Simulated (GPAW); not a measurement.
Runs of GPAW 26.7.0 on MgCdS2. It takes space group P4/mmm (No. 123, tetragonal). Conventional cell: a = 3.808 Å, b = 3.808 Å, c = 5.386 Å, α = 90.00°, β = 90.00°, γ = 90.00°. Around Cd (site symmetry 4/mmm) lie 6 S at 2.69 Å. S (site symmetry 4/mmm) is surrounded by 4 Cd at 2.69 Å and 2 Mg at 2.69 Å. Around S (site symmetry 4/mmm) lie 4 Mg at 2.69 Å and 2 Cd at 2.69 Å. Mg (site symmetry 4/mmm) is surrounded by 6 S at 2.69 Å. The cell comes from a database or a generator and needn't be the stable form of this composition.

| level | gap on the mesh (eV) | pressure (GPa) | relaxed volume (Å³/atom) |
| --- | --- | --- | --- |
| PBEsol+D4 | 0.69 | 0.0 | 18.34 |
| PBEsol+D3(BJ) | 0.70 | -0.1 | 18.08 |
| PBEsol | (a) | 0.0 | 18.69 |
| PBEsol+D3 | 0.68 | 0.0 | 18.39 |
| PBEsol+D3(BJ)+ATM | 0.70 | 0.0 | (b) |

Alike in all rows: task relaxation of cell and atoms; potentials or basis PAW data sets generated in the run's folder for this functional, pw; no spin polarisation; cell relaxed; k mesh 5 × 5 × 4; cutoff (eV) 800; smearing fermi-dirac 0.05 eV.

Q: Fill in the values left out.

A: (a) 0.66; (b) 18.17.

Caveats: the real-space grid changes only in steps as the cell moves; an odd mesh through Γ misses points on the zone boundary, where band edges often lie.

A k mesh can miss the band edges, and the runs leave out spin-orbit coupling on Cd.

Run times: 5 timed runs behind this (inputs of 4 atoms) needed 2.1 to 2.3 min of wall time each (median 2.2 min), on one thread of Arm Neoverse V1. Of these: PBEsol cell relaxation, 2.1 min; PBEsol+D3(BJ) cell relaxation, 2.2 min; PBEsol+D3 cell relaxation, 2.2 min; PBEsol+D4 cell relaxation, 2.3 min. This isn't a like-for-like benchmark. The hosts were shared with other jobs, which can slow a run.
